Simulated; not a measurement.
# BaMn2Sb2 (I4/mmm): reference runs

Aim: a first look at BaMn2Sb2 with PBEsol, on the cell as given and on a disturbed one.

Program: an electronic-structure code. These are calculated values, not measurements. Logs are shortened: lines on timing, memory, paths and dates and some standing lists are left out, and cuts for length are marked.

### Step 1. The structure

The structure is tetragonal, space group I4/mmm (No. 139). Conventional cell: a = 4.530 Å, b = 4.530 Å, c = 12.944 Å, α = 90.00°, β = 90.00°, γ = 90.00°. Around Ba (site symmetry 4/mmm) lie 8 Sb at 3.66 Å and 8 Mn at 3.95 Å. Sb (site symmetry 4mm) has 4 Mn at 2.70 Å as nearest neighbours. Mn (site symmetry -4m2) has 4 Sb at 2.70 Å as nearest neighbours.

The cell is a database's computed one.

### Step 2. Single point, PBEsol, collinear spin, ferromagnetic start

input.yaml reads:

```yaml
crystal:
  lattice:
    - [-2.265153, 2.265153, 6.471912]
    - [2.265153, -2.265153, 6.471912]
    - [2.265153, 2.265153, -6.471912]
  atoms:
    - { symbol: Ba, position: [0.0, 0.0, 0.0] }
    - { symbol: Sb, position: [0.363767, 0.363767, 0.0] }
    - { symbol: Sb, position: [0.636233, 0.636233, 0.0] }
    - { symbol: Mn, position: [0.25, 0.75, 0.5], spin: 4.0 }
    - { symbol: Mn, position: [0.75, 0.25, 0.5], spin: 4.0 }
kpoints:
  mp_grid: { grid: [8, 8, 8] }
scf:
  occupations: { method: fermi_dirac, width: 0.05 }
hamiltonian:
  xc: pbesol
  pseudopotentials: { kind: all_electron, lapw: { basis_error: 0.001 } }
magnetization:
  spin_polarized: true
output:
  forces: true
  stress: true
  eigenvalues: true
  populations: true
```

Potentials or basis: all-electron LAPW, scalar-relativistic.

The run is started by

```bash
dft run input.yaml --threads 4 --pin off --max-ram 14336MiB --backend cpu --events-out ev --progress --plain --runs-dir out
```

Log:

```text
Warning: RAYON_NUM_THREADS=4 ignored (pool sized by the plan → 4); use --threads N
Ba: projections on atomic orbitals take those of the free atom 1s2 2s2 2p6 3s2 3p6 3d10 4s2 4p6 4d10 5s2 5p6 6s2, of charge +0.00 (hamiltonian.pseudopotentials.projection_atoms)
Sb: projections on atomic orbitals take those of the free atom 1s2 2s2 2p6 3s2 3p6 3d10 4s2 4p6 4d10 5s2 5p3, of charge +0.00 (hamiltonian.pseudopotentials.projection_atoms)
Mn: projections on atomic orbitals take those of the free atom 1s2 2s2 2p6 3s2 3p6 3d5 4s2, of charge +0.00 (hamiltonian.pseudopotentials.projection_atoms)
LAPW: plane waves up to 8.306 Å⁻¹, error target 1.0e-3 eV per atom; small_component_spin mean_spin; Mn in spheres of 1.321 Å, 15 of its electrons in bands, Dirac shells []; Sb in spheres of 1.381 Å, 23 of its electrons in bands, Dirac shells []; Ba in spheres of 1.381 Å, 28 of its electrons in bands, Dirac shells [] (how accurate: hamiltonian.pseudopotentials.lapw.basis_error, Limitations)
Engine: dft, aarch64-unknown-linux-gnu
Pseudopotentials: kind: all_electron
Pseudopotential: Ba, LAPW, valence charge 28, lapw/all_electron/scalar/gaussian/Ba, Koelling and Harmon's equation, gaussian nucleus
Pseudopotential: Sb, LAPW, valence charge 23, lapw/all_electron/scalar/gaussian/Sb, Koelling and Harmon's equation, gaussian nucleus
Pseudopotential: Mn, LAPW, valence charge 15, lapw/all_electron/scalar/gaussian/Mn, Koelling and Harmon's equation, gaussian nucleus
Functional definition: PBEsol
  exchange = pbesol_x
  correlation = pbesol_c
Crystal: 5 atoms, lattice volume = 132.827 Å³
Basis set: ecut = 262.8523618556332 eV, 1281 PW (Γ), FFT grids on a1+a3, a2+a3, a3, exchange–correlation at level 2
Bands: 68, of which v1, the nominal top of the filled ones, is band 52 counted from 1 (51 counted from 0)
Symmetry: 16 space group operations
Space group: I4/mmm (ITA 139), of the structure as read, at distance tolerance 5.1e-5 Å
Magnetic group: BNS 139.531 (UNI 1191), of the structure as read, at distance tolerance 5.1e-5 Å
k-points: 59 of 512
Non-local potential: Ba, projectors of the file, none
Non-local potential: Sb, projectors of the file, none
Non-local potential: Mn, projectors of the file, none
Initial density: superposition of atomic densities (chi_scale 0.1, normalization cell, long waves kept (reshape's long-wave potential 0.03 eV rms))
Starting moments: Σ|m| = 8 μB on 2 of 5 sites
Initial wavefunctions: plane waves of lowest kinetic energy (no species holds an atomic orbital)
Functional: x = pbesol(κ = 0.804, μ = 0.12345679012345678), c = pbesol(β = 0.046)
iter 1 solved again at ethr=1.20e-3 eV; its pass at ethr=1.00e-1 eV (dr2=1.24e0 eV) is discarded
SCF iter   1: F=—  HF=-636866.360429 eV  |F-HF|=—  |Δ(HF+E_count)|=         —  Δρ=1.09e-2 (↑5.69e-3 ↓1.09e-2)  dr2=1.24e0  dr2_m=2.40e-2  M=7.405 μB ∫|m|=7.735 μB  β_m=0.30  ethr=1.20e-3  ⟨swp⟩=2.0  Hψ=51378  notcnv=0
Mixer restart at iter 1: flushing history
preconditioner: auto → Kerker (q_TF=auto, 2.619 Å⁻¹)  [metal: Δε(μ)=0.007 eV  Ē_g=8.960 eV  σ=0.050 eV  W_gap=0.04  n_scr=32 (ndim 8)  ℏωp=18.2 eV  f_vac=0.000  D(μ)=5.11/eV (n_scr^D=32)]
spin=Collinear: Kerker preconditioning applied to the charge; magnetization (m = ρ↑ − ρ↓) channel mixes plain (no charge-response kernel on spin).
SCF iter   2: F=—  HF=-636866.376660 eV  |F-HF|=—  |Δ(HF+E_count)|=   1.62e-2  Δρ=7.34e-3 (↑3.97e-3 ↓7.34e-3)  dr2=4.97e-1  dr2_m=1.09e-2  M=7.511 μB ∫|m|=7.838 μB  β_m=0.34  ethr=1.20e-3  ⟨swp⟩=2.1  Hψ=24544  notcnv=0  defer=2
[... 14 lines left out ...]
SCF iter  14: F=-636866.332182 eV  HF=-636866.332182 eV  |F-HF|=3.22e-8  |Δ(HF+E_count)|=   2.56e-9  Δρ=1.22e-6 (↑9.91e-7 ↓1.22e-6)  dr2=1.67e-8  dr2_m=8.65e-11  M=7.658 μB ∫|m|=8.059 μB  ethr=2.61e-11  ⟨swp⟩=2.2  Hψ=22794  notcnv=0
SCF 1 converged in 14 iterations: F = -636866.332182 eV  dr2 = 1.67e-8
WARN: an SCF from antiferromagnetic starting moments (0.00, 0.00, 0.00, -4.00, 4.00 Bohr magnetons, atom by atom) was not made, by what the run has read of turns of its moments that order reads lower: the deck asks for what bars it, or types moments that do (magnetization.spin_polarized, in the input reference, names some of the keys), or the run goes by scf.lower_state_search: light, the default, which as a rule tries one only behind a close that has lost an order of both signs, or on which an open d or half-filled 4f shell of a PAW file has lost a moment that was set nearer to Hund's than to what is left; or, under a Hubbard U, one that names an f shell that the input leaves bare beside given moments, or a larger moment for a shell of low spin that is given one. standard, with a start from the atoms, tries one behind each close (in a relaxation, ahead of its steps or at their end). To set out from that order, type those moments (crystal.atoms[].spin; where shells were raised to Hund's moment, beside crystal.symmetry.detect: false) under scf.lower_state_search: light. The bands of the close that named these starting moments, or of the one ahead of a search that led to it (under cold or Methfessel-Paxton smearing those of the Gaussian ahead of it) read a cost of -226.45 meV for the turn to them, carried on from a small turn (-226.45 by the pairs of d shells alone)
SCF converged after 14 iterations
Magnetization: 7.6582 μB (55.8291 up, 48.1709 down)
Absolute magnetization: 8.0595 μB (∫|ρ↑−ρ↓|)
Spin contamination: 0.2785 ħ² per cell (⟨S²⟩ above its minimum at these occupations)
Per-site moments (μB) at R_I (Å): [(0.02840753266326601, 1.3806033074534643), (-0.06099517102846974, 1.3806033074534643), (-0.06099517102846974, 1.3806033074534643), (3.6700212227367928, 1.3211386909472322), (3.6700212227367928, 1.3211386909472322)]
Free energy (F): -636866.332182 eV
Harris-Foulkes:  -636866.332182 eV  (|F-HF|=3.22e-8)
Internal energy: -636866.292172 eV  (E = F + TS)
E sigma→0 (E₀):  -636866.312177 eV
Entropy (-TS):   -0.040010 eV (-8.002 meV/atom)
Fermi energy:    12.690957 eV
--- Per-component energies (eV) ---
  E_band       = -4465.334648
  E_kinetic    = 671100.561730
  E_xc         = -17227.495512
  E_electrostatic = -1290739.358390  (all electrons and nuclei)
  E_smearing   = -0.040010  (= −TS)
  E_closure    = 0.000000  (closes the sum)
  E_atoms      = -636833.709347  (free atoms, spherical and without spin; not in F)
  Σ components = -636866.332182   (vs F -636866.332182, Δ=0.00e0)
  Basis errors (estimates in eV, not in F): energy 3.8e-4 per atom: plane waves 3.4e-4 (1.9e-4 summed), levels above the bands 6.6e-53, relativity 1.0e-8, radial functions 4.2e-5, core shells 2.2e-8; eigenvalues (radial functions only) 1.1e-6; not estimated: angular momenta, meshes, grids; target (lapw.basis_error) 1.0e-3; muffin-tin radii Mn 1.321 Å, Sb 1.381 Å, Ba 1.381 Å
--- Forces (eV/Å), atoms counted from 1 ---
  atom   1  Ba    -0.00000000     0.00000000     0.00000000
  atom   2  Sb    -0.00000000     0.00000000    -0.14057928
  atom   3  Sb    -0.00000000     0.00000000     0.14057928
  atom   4  Mn    -0.00000000    -0.00000000     0.00000000
  atom   5  Mn    -0.00000000    -0.00000000     0.00000000
  max |Σ_I F_I| component: 6.94e-18 eV/Å
--- Stress (GPa, compression-positive) ---
       -2.906742       0.000000      -0.000000
        0.000000      -2.906742       0.000000
       -0.000000       0.000000      -2.493377
  P = ⅓ Tr σ = -2.7690 GPa (-27.690 kbar)
--- Band table (eV; the first three rows and the last of 118) ---
  k-point 0 ↑: bands = ["-224.9995", "-162.2162", "-162.2162", "-162.2086", "-130.9112", "-130.9112", "-83.9630", "-83.9628", "-83.9242", "-83.9242", "-83.9242", "-83.9242", "-71.1439", "-71.1403", "-71.1343", "-71.1343", "-71.1340", "-68.0772", "-68.0740", "-37.1222", "-37.1179", "-36.8928", "-36.8928", "-36.8696", "-36.8696", "-15.8773", "-15.8773", "-15.8728", "-15.8728", "-15.8725", "-15.8508", "-15.8506", "-15.8490", "-15.8259", "-15.8232", "-15.3850", "-0.6580", "-0.5561", "-0.5561", "2.0482", "3.7973", "7.6725", "9.1258", "9.1258", "9.3651", "9.6644", "9.8572", "9.8572", "10.2643", "10.4022", "10.7852", "11.1208", "11.1208", "11.3225", "12.8286", "13.5373", "13.5373", "14.7362", "14.8119", "15.1533", "15.8795", "16.2788", "16.6251", "17.1021", "17.1021", "19.0648", "19.3310", "19.3310"]
  k-point 1 ↑: bands = ["-224.9995", "-162.2162", "-162.2162", "-162.2086", "-130.9112", "-130.9112", "-83.9630", "-83.9628", "-83.9243", "-83.9242", "-83.9242", "-83.9242", "-71.1439", "-71.1403", "-71.1343", "-71.1343", "-71.1340", "-68.0769", "-68.0742", "-37.1219", "-37.1182", "-36.8932", "-36.8891", "-36.8734", "-36.8693", "-15.8790", "-15.8774", "-15.8732", "-15.8726", "-15.8722", "-15.8503", "-15.8501", "-15.8487", "-15.8261", "-15.8235", "-15.3798", "-0.6345", "-0.6321", "-0.5916", "2.2643", "3.7549", "7.8741", "8.8871", "9.1892", "9.4413", "9.4420", "9.7436", "9.9119", "10.2829", "10.4012", "10.6825", "10.6963", "11.0071", "11.5276", "12.3586", "12.6508", "14.3379", "14.7464", "15.3580", "15.6300", "15.9326", "16.6287", "16.9609", "17.0471", "17.5693", "18.0891", "18.3293", "18.5479"]
  k-point 2 ↑: bands = ["-224.9995", "-162.2162", "-162.2162", "-162.2086", "-130.9112", "-130.9112", "-83.9630", "-83.9629", "-83.9243", "-83.9242", "-83.9242", "-83.9242", "-71.1439", "-71.1403", "-71.1343", "-71.1343", "-71.1340", "-68.0764", "-68.0748", "-37.1211", "-37.1189", "-36.8940", "-36.8824", "-36.8802", "-36.8686", "-15.8817", "-15.8776", "-15.8742", "-15.8721", "-15.8717", "-15.8497", "-15.8483", "-15.8477", "-15.8276", "-15.8242", "-15.3675", "-0.7497", "-0.6761", "-0.5841", "2.7180", "3.6986", "7.9518", "8.5994", "8.8150", "9.3680", "9.6479", "9.8972", "9.9617", "10.1666", "10.2828", "10.4956", "10.5156", "10.6802", "11.5466", "11.8459", "12.1147", "14.0353", "15.1431", "15.5536", "15.5868", "15.8476", "16.4776", "16.9479", "17.8201", "18.0461", "18.1480", "19.1411", "19.5199"]
  k-point 58 ↓: bands = ["-224.9970", "-162.2137", "-162.2137", "-162.2065", "-130.9132", "-130.9132", "-83.9651", "-83.9650", "-83.9274", "-83.9274", "-83.9274", "-83.9274", "-71.1409", "-71.1375", "-71.1320", "-71.1320", "-71.1320", "-64.2711", "-64.2673", "-33.2817", "-33.2761", "-33.2082", "-33.2082", "-33.1798", "-33.1798", "-15.8890", "-15.8890", "-15.8862", "-15.8808", "-15.8808", "-15.8630", "-15.8603", "-15.8570", "-15.8415", "-15.8400", "-15.3649", "-0.7053", "-0.5129", "-0.5129", "2.8410", "3.0327", "9.3678", "10.3359", "10.6056", "10.6056", "10.6232", "10.6232", "12.3015", "12.3548", "12.5889", "13.9568", "13.9568", "14.0260", "14.2035", "14.6779", "14.6936", "15.4575", "15.4575", "16.0758", "16.3251", "16.5481", "17.2637", "17.2637", "17.2825", "17.3632", "17.3632", "17.6053", "17.6940"]
--- Löwdin populations: 5 sites ---
  site symbol       q [e]    m [muB]
     0     Ba     54.4357    -0.0138
     1     Sb     52.0012    -0.0650
     2     Sb     52.0012    -0.0650
     3     Mn     24.3495     3.8421
     4     Mn     24.3495     3.8421
  spilling = 0.004149 (of n_electrons = 208.000000)
```

Run time: 100 s. Hardware: 4 threads of Arm Neoverse V2, shared host; peak memory 1.7 GiB.

Results:

| Property | Result |
| --- | --- |
| Free energy | -636866.3322 eV |
| Pressure | -2.8 GPa |
| Largest force | 0.141 eV/Å |
| Band gap on the k mesh | none (metal or under the smearing width) |
| Net moment | 7.66 μB per cell |
| Absolute moment | 8.06 μB per cell |
| Site moments | Ba +0.03; Sb -0.06; Mn +3.67 μB |
| Loewdin charges | Ba +1.56; Sb -1.00; Mn +0.65 e |

Forces on the atoms (eV/Å):
```
Ba   0.000  0.000  0.000
Sb   0.000  0.000 -0.141
Sb   0.000  0.000  0.141
Mn   0.000  0.000  0.000
Mn   0.000  0.000  0.000
```

Caveat: the atomic charges don't sum to the cell's charge; the magnetic or orbital state may not be the lowest; only a ferromagnetic start was run, and an antiferromagnetic order may lie lower in energy. Spin-orbit coupling is left out, which matters for the levels of Ba, Sb.

### Step 3. Equation of state, PBEsol, collinear spin, ferromagnetic start

Potentials or basis: all-electron LAPW, scalar-relativistic.

No new run: the results of the series are fitted here.

What came out:

- Equilibrium volume: 24.63 Å³/atom (rough: see the caveat)
- Bulk modulus at fixed shape and positions: 41 GPa (rough)

Energy against volume, from the lowest point:
| volume (Å³/atom) | energy (meV/atom) |
| --- | --- |
| 24.972 | 0.00 |
| 25.503 | 3.11 |
| 26.034 | 8.86 |
| 26.565 | 16.95 |
| 27.097 | 27.19 |
| 27.628 | 39.46 |
| 28.159 | 53.65 |

Caveat: the fit is doubtful: noisy points or a state that changes with volume; the magnetic or orbital state may not be the lowest; the minimum lies near or beyond the end of the volumes run; the cell was scaled at fixed shape and fractional positions, which overstates the stiffness of a crystal with free parameters, most of all of layers and chains.

### Step 4. Single point, PBEsol, collinear spin, ferromagnetic start (atoms moved at random, drawn with an rms of 0.05 Å)

input.yaml reads:

```yaml
crystal:
  lattice:
    - [-2.265153, 2.265153, 6.471912]
    - [2.265153, -2.265153, 6.471912]
    - [2.265153, 2.265153, -6.471912]
  atoms:
    - { symbol: Ba, position: [-0.002182, -0.009912, -0.006813] }
    - { symbol: Sb, position: [0.364413, 0.363727, -0.008859] }
    - { symbol: Sb, position: [0.630183, 0.635199, -0.009778] }
    - { symbol: Mn, position: [0.243173, 0.747528, 0.498273], spin: 4.0 }
    - { symbol: Mn, position: [0.750704, 0.250447, 0.49731], spin: 4.0 }
kpoints:
  mp_grid: { grid: [8, 8, 8] }
scf:
  occupations: { method: fermi_dirac, width: 0.05 }
hamiltonian:
  xc: pbesol
  pseudopotentials: { kind: all_electron, lapw: { basis_error: 0.001 } }
magnetization:
  spin_polarized: true
output:
  forces: true
  stress: true
  eigenvalues: true
  populations: true
```

Potentials or basis: all-electron LAPW, scalar-relativistic.

The run is started by

```bash
dft run input.yaml --threads 4 --pin off --max-ram 14336MiB --backend cpu --events-out ev --progress --plain --runs-dir out
```

Log:

```text
Warning: RAYON_NUM_THREADS=4 ignored (pool sized by the plan → 4); use --threads N
Ba: projections on atomic orbitals take those of the free atom 1s2 2s2 2p6 3s2 3p6 3d10 4s2 4p6 4d10 5s2 5p6 6s2, of charge +0.00 (hamiltonian.pseudopotentials.projection_atoms)
Sb: projections on atomic orbitals take those of the free atom 1s2 2s2 2p6 3s2 3p6 3d10 4s2 4p6 4d10 5s2 5p3, of charge +0.00 (hamiltonian.pseudopotentials.projection_atoms)
Mn: projections on atomic orbitals take those of the free atom 1s2 2s2 2p6 3s2 3p6 3d5 4s2, of charge +0.00 (hamiltonian.pseudopotentials.projection_atoms)
LAPW: plane waves up to 8.505 Å⁻¹, error target 1.0e-3 eV per atom; small_component_spin mean_spin; Mn in spheres of 1.294 Å, 15 of its electrons in bands, Dirac shells []; Sb in spheres of 1.355 Å, 23 of its electrons in bands, Dirac shells []; Ba in spheres of 1.355 Å, 28 of its electrons in bands, Dirac shells [] (how accurate: hamiltonian.pseudopotentials.lapw.basis_error, Limitations)
[... 1 set-up line as earlier in the session ...]
[... 94 lines left out ...]
  k-point 259 ↓: bands = ["-225.0665", "-162.2833", "-162.2827", "-162.2764", "-130.7689", "-130.7505", "-83.8128", "-83.7912", "-83.7889", "-83.7856", "-83.7735", "-83.7644", "-71.2106", "-71.2064", "-71.2029", "-71.2015", "-71.2009", "-68.2358", "-64.3534", "-37.1649", "-37.0939", "-37.0885", "-33.3128", "-33.3046", "-33.2866", "-15.7438", "-15.7349", "-15.7325", "-15.7199", "-15.7163", "-15.7087", "-15.7016", "-15.7001", "-15.6882", "-15.6818", "-15.4408", "-0.7766", "-0.5936", "-0.5932", "2.8613", "3.0670", "8.7480", "9.3392", "9.3633", "9.4619", "9.9771", "10.5366", "10.6515", "11.0623", "11.4650", "12.3015", "12.3423", "12.8075", "12.8606", "13.7296", "14.2602", "14.9773", "15.0027", "15.5550", "16.2371", "16.2530", "16.7890", "16.8975", "17.0459", "17.1481", "17.2085", "17.4028", "17.6801"]
--- Löwdin populations: 5 sites ---
  site symbol       q [e]    m [muB]
     0     Ba     54.4094     0.0001
     1     Sb     52.0909    -0.0053
     2     Sb     52.0538     0.0057
     3     Mn     24.3256     3.9336
     4     Mn     24.3244    -3.9354
  spilling = 0.003827 (of n_electrons = 208.000000)
```

populations.tsv:

```text
# site	symbol	l	j	q_up	q_dn
# orbitals = lowdin
# n_electrons = 208.000000
# spilling = 0.003827
# projection_atom_Ba: 1s2 2s2 2p6 3s2 3p6 3d10 4s2 4p6 4d10 5s2 5p6 6s2
# projection_atom_Sb: 1s2 2s2 2p6 3s2 3p6 3d10 4s2 4p6 4d10 5s2 5p3
# projection_atom_Mn: 1s2 2s2 2p6 3s2 3p6 3d5 4s2
0	Ba	0_1S	-	1.000000	1.000000
0	Ba	0_2S	-	0.999997	0.999997
0	Ba	0_3S	-	0.999954	0.999954
0	Ba	0_4S	-	0.999451	0.999451
0	Ba	0_5S	-	0.989479	0.989476
0	Ba	0_6S	-	0.226077	0.225979
0	Ba	1_2P	-	3.000000	3.000000
0	Ba	1_3P	-	2.999999	2.999999
0	Ba	1_4P	-	2.999959	2.999959
0	Ba	1_5P	-	2.989858	2.989856
0	Ba	2_3D	-	4.999999	4.999999
0	Ba	2_4D	-	4.999984	4.999984
1	Sb	0_1S	-	1.000000	1.000000
1	Sb	0_2S	-	0.999986	0.999986
1	Sb	0_3S	-	0.999783	0.999786
1	Sb	0_4S	-	0.997190	0.997221
1	Sb	0_5S	-	0.881529	0.882173
1	Sb	1_2P	-	3.000000	3.000000
1	Sb	1_3P	-	2.999986	2.999987
1	Sb	1_4P	-	2.998844	2.998856
1	Sb	1_5P	-	2.167073	2.171607
1	Sb	2_3D	-	4.999999	4.999999
[... 8 lines left out ...]
2	Sb	1_4P	-	2.998739	2.998725
2	Sb	1_5P	-	2.160467	2.155409
2	Sb	2_3D	-	4.999999	4.999999
2	Sb	2_4D	-	4.998291	4.998208
3	Mn	0_1S	-	0.999994	0.999995
3	Mn	0_2S	-	0.999671	0.999724
3	Mn	0_3S	-	0.992022	0.993408
3	Mn	0_4S	-	0.356726	0.281460
3	Mn	1_2P	-	2.999993	2.999997
3	Mn	1_3P	-	2.999111	2.998499
3	Mn	2_3D	-	4.782051	0.922903
4	Mn	0_1S	-	0.999995	0.999994
4	Mn	0_2S	-	0.999726	0.999673
4	Mn	0_3S	-	0.993451	0.992069
4	Mn	0_4S	-	0.281617	0.356589
4	Mn	1_2P	-	2.999997	2.999993
4	Mn	1_3P	-	2.998515	2.999124
4	Mn	2_3D	-	0.921214	4.782463
```

Wall time 23 min (4 threads of Arm Neoverse V2, shared host); peak memory 6.4 GiB.

Results:

```yaml
Free_energy: -636866.7599 eV
Pressure: -2.8 GPa
Largest_force: 0.596 eV/Å
Band_gap_on_the_k_mesh: none (metal or under the smearing width)
Net_moment: 0.00 μB per cell
Absolute_moment: 8.22 μB per cell
Site_moments: Ba +0.00; Sb -0.00, +0.00; Mn +3.74, -3.74 μB
Loewdin_charges: Ba +1.59; Sb -1.09, -1.05; Mn +0.67, +0.68 e
```

Forces on the atoms (eV/Å):
```
Ba   0.039 -0.055  0.090
Sb   0.083  0.070 -0.586
Sb   0.000  0.148  0.095
Mn  -0.093 -0.105  0.352
Mn  -0.030 -0.058  0.049
```

Caveat: the atomic charges don't sum to the cell's charge; the starting moments weren't kept.
